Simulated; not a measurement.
# Varying the input for SrGe2Ru2

All trials start from this input:

```yaml
crystal:
  lattice:
    - [-2.1608400953, 2.1608400953, 5.16712324]
    - [2.1608400953, -2.1608400953, 5.16712324]
    - [2.1608400953, 2.1608400953, -5.16712324]
  atoms:
    - { symbol: Sr, position: [0.0, 0.0, 0.0] }
    - { symbol: Ge, position: [0.64218396, 0.64218396, 0.0] }
    - { symbol: Ge, position: [0.35781604, 0.35781604, 0.0] }
    - { symbol: Ru, position: [0.75, 0.25, 0.5] }
    - { symbol: Ru, position: [0.25, 0.75, 0.5] }
basis:
  ecutwfc: 420
kpoints:
  mp_grid: { grid: [6, 6, 6] }
hamiltonian:
  xc: pbe
scf:
  occupations: { method: gaussian, width: 0.1 }
output:
  forces: true
  stress: true
  eigenvalues: true
```

Command:

```bash
dft run input.yaml --threads 1 --pin off --max-ram 1331MiB --backend cpu --events-out ev --progress --plain --runs-dir out
```

The run converges in 8 SCF iterations on 30 irreducible k-points: pressure 2.51 GPa, largest force 0.258 eV/Å, no gap.

Settings here are deliberately varied, not converged. Each trial's input is given as a difference from the reference's; energies are extrapolated to zero smearing where there is one, and pressure is positive in compression.

**Question.** Trial 1:

```diff
 kpoints:
-  mp_grid: { grid: [6, 6, 6] }
+  mp_grid: { grid: [2, 2, 2], shift: [0, 0, 0.5] }
 hamiltonian:
+  hubbard: { sites: [{ species: Ru, l: d, u: 3.9, j: 0.53 }] }
 output:
-  forces: true
-  stress: true
+  forces: false
+  stress: false
```

How does this run end?

**Answer.** The run converges in 11 SCF iterations on 3 irreducible k-points. It warns that the mesh lowers the symmetry. Under a U the state reached may not be the lowest.

**Question.** Trial 2:

```diff
 hamiltonian:
-  xc: pbe
+  xc: revpbe
```

What happens?

**Answer.** The run converges in 8 SCF iterations on 30 irreducible k-points: pressure 4.47 GPa, largest force 0.339 eV/Å, no gap. Forces of revPBE on these PAW sets can be off by 10 %.

**Question.** Trial 3:

```diff
 kpoints:
-  mp_grid: { grid: [6, 6, 6] }
+  mp_grid: { grid: [2, 5, 4] }
 hamiltonian:
-  xc: pbe
+  xc: rpbe
 scf:
+  mixing: { ndim: 20 }
+  max_iter: 89
```

How does this run end?

**Answer.** The run converges in 8 SCF iterations on 22 irreducible k-points: pressure 5.40 GPa, largest force 0.500 eV/Å, no gap. It warns that the mesh lowers the symmetry. Forces of RPBE on these PAW sets can be off by 10 %.

**Question.** Trial 4:

```diff
 hamiltonian:
+  dispersion: vdw-df
 scf:
+  n_extra_bands: 12
+  max_iter: 81
```

What does the program give?

**Answer.** The program refuses the input:

```text
Error: YAML parse error: error: line 18 column 15: hamiltonian.dispersion: `vdw-df` is not `none`, `rvv10`, `d3bj`, `d3bjatm`, `d4` or a map `{method: …, s8: …, a1: …, a2_bohr: …}` (numbers without units, a2 in bohr) or `{method: …, functional: …}`
```

Next try, with these keys changed back:

```diff
 hamiltonian:
-  dispersion: vdw-df
```

The run converges in 9 SCF iterations on 30 irreducible k-points: the reference's energy to 0.01 meV per atom, pressure 2.51 GPa, largest force 0.258 eV/Å, no gap.

**Question.** Trial 5:

```diff
 basis:
-  ecutwfc: 420
+  ecutwfc: 160
 hamiltonian:
-  xc: pbe
+  xc: rpbe
 scf:
-  occupations: { method: gaussian, width: 0.1 }
+  occupations: { method: gaussian, width: 0.012 }
```

What does the program give?

**Answer.** The run converges in 10 SCF iterations on 30 irreducible k-points: pressure 12.16 GPa (unreliable at so low a cutoff), largest force 1.436 eV/Å (unreliable too), no gap. It warns that the cutoff lies under the recommended one, 420 eV for these potentials.

**Question.** Trial 6:

```diff
 basis:
-  ecutwfc: 420
+  ecutwfc: "10 Ha"
 hamiltonian:
+  dispersion: none
 scf:
-  occupations: { method: gaussian, width: 0.1 }
+  occupations: { method: cold, width: "0.005 Ry" }
+  lower_state_search: standard
 output:
+  dos: { method: smearing }
```

What happens?

**Answer.** The run converges in 7 SCF iterations on 30 irreducible k-points: pressure 2.17 GPa, largest force 0.146 eV/Å, no gap. It warns that the cutoff lies under the recommended one, 420 eV for these potentials.

**Question.** Trial 7:

```diff
 basis:
-  ecutwfc: 420
+  ecutwfc: 160
 hamiltonian:
-  xc: pbe
+  xc: r2scan
```

What does the program give?

**Answer.** The run converges in 8 SCF iterations on 30 irreducible k-points: pressure 5.94 GPa (unreliable at so low a cutoff), largest force 1.055 eV/Å (unreliable too), no gap. It warns that the cutoff lies under the recommended one, 500 eV for these potentials.

**Question.** Trial 8:

```diff
 kpoints:
-  mp_grid: { grid: [6, 6, 6] }
+  mp_grid: { kspacing: 1.2 }
 hamiltonian:
-  xc: pbe
+  xc: revpbe
 scf:
-  occupations: { method: gaussian, width: 0.1 }
+  occupations: { method: tetrahedron }
+  n_extra_bands: 12
+  algorithm: direct_min
+  max_iter: 63
```

What does the program give?

**Answer.** The program refuses the input:

```text
Error: inconsistent input (scf.algorithm, scf.occupations.method): direct minimisation with tetrahedron occupations — the free energy that is minimised is that of smeared or fixed occupations, and a tetrahedron fill has neither; use a smearing scheme or fixed occupations, or the default algorithm without scf.convergence.dm_fallback
```

Next try, with these keys changed back:

```diff
 scf:
-  algorithm: direct_min
```

The run converges in 8 SCF iterations on 4 irreducible k-points: pressure 5.28 GPa, largest force 0.821 eV/Å, no gap. It warns that the printed bands weren't solved further after the SCF; that forces and stress under tetrahedra may miss the energy's slope.

**Question.** Trial 9:

```diff
 scf:
+  n_extra_bands: 0
+  max_iter: 30
+  convergence: { dr2_threshold: "1e-10 eV" }
+magnetization:
+  magnetic_field: [0, 0, 5]
```

What does the program give?

**Answer.** The program refuses the input:

```text
Error: inconsistent input (magnetization.spin_polarized): false but per-atom `spin:`, `per_species`, `initial_magnetization`, `magnetic_field`, or `spin_locking` is set
```

Next try, with these keys changed back:

```diff
-magnetization:
-  magnetic_field: [0, 0, 5]
```

The program refuses the input:

```text
Error: inconsistent input (scf.n_extra_bands, scf.occupations.method): n_bands = 35 leaves no empty band above the 35 bands per channel that the deck's 70 electrons occupy, and the occupations search for the Fermi level (a smearing at a finite width, or tetrahedra): a level found among occupied bands alone can fill a metal as an insulator …
```

Next try, with these keys changed back:

```diff
 scf:
-  n_extra_bands: 0
```

The run converges in 11 SCF iterations on 30 irreducible k-points: the reference's energy to 0.01 meV per atom, pressure 2.51 GPa, largest force 0.258 eV/Å, no gap.

**Question.** Trial 10 (volume scaled):

```diff
 crystal:
   lattice:
-    - [-2.1608400953, 2.1608400953, 5.16712324]
-    - [2.1608400953, -2.1608400953, 5.16712324]
-    - [2.1608400953, 2.1608400953, -5.16712324]
+    - [-2.2238123055, 2.2238123055, 5.3177059563]
+    - [2.2238123055, -2.2238123055, 5.3177059563]
+    - [2.2238123055, 2.2238123055, -5.3177059563]
 basis:
-  ecutwfc: 420
+  ecutwfc: 260
 hamiltonian:
-  xc: pbe
+  xc: lda
 output:
+  populations: true
```

What does the program give?

**Answer.** The run converges in 8 SCF iterations on 30 irreducible k-points: pressure -14.20 GPa, largest force 1.113 eV/Å, no gap. It warns that the cutoff lies under the recommended one, 420 eV for these potentials.